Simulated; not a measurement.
**Computed properties of InPt3**

```xyz
4
Lattice="4.0186 0.0000 0.0000 0.0000 4.0186 0.0000 0.0000 0.0000 4.0186" Properties=species:S:1:pos:R:3 pbc="T T T"
In    0.0000    0.0000    0.0000
Pt    0.0000    2.0093    2.0093
Pt    2.0093    0.0000    2.0093
Pt    2.0093    2.0093    0.0000
```

Atoms are numbered in the order listed.

Structure from Materials Project entry mp-20516 (possibly hypothetical), not relaxed further.

Spin polarisation is left out, and whether a magnetic state lies lower isn't shown here.

Spin–orbit coupling is left out, though it moves levels of the heavy atoms by tenths of an eV or more.

Methods: DFT, r2SCAN, all-electron LAPW, scalar-relativistic; DFT, r2SCAN, PAW with the program's default frozen-core files, scalar-relativistic.

For LAPW: a Γ-centred 10×10×10 k mesh, Fermi–Dirac smearing of 0.08 eV, basis error target 1 meV/atom, no spin polarisation. PAW takes a cutoff of 500 eV at this cell (files made with PBE, cores remade for this functional). The runs share mesh, smearing and spin set-up. Values come from LAPW unless marked.

```
Band gap                         : none: with an odd electron count and no spin polarisation the bands can't all be full, a metal in this set-up (spin order or a larger cell could open a gap)
Pressure at this cell            : -0.57 GPa
Bader charges (from the PAW run) : In1 +1.15, Pt2 -0.38 e
Volume per atom                  : 16.22 Å³
```

(1) Predict this quantity. Density of states at the Fermi level (0.2 eV bin).

(2) Predict this quantity. Löwdin charges (with 0.36 e of the cell spilling out of the atomic basis, so their sizes and signs hang on that basis).

Results:

(1) 3.08 states/eV per cell.

(2) In1 -0.33, Pt2 0.23 e.

Cost: of two timed runs behind this (inputs of 4 atoms), the shorter took 30 s of wall time and the longer 93 s, on one thread (processor not recorded). Launch command: `dft run input.yaml --threads 1 --pin off --max-ram 4096MiB --backend cpu --events-out ev --progress --plain --runs-dir out`. The program was a development build.
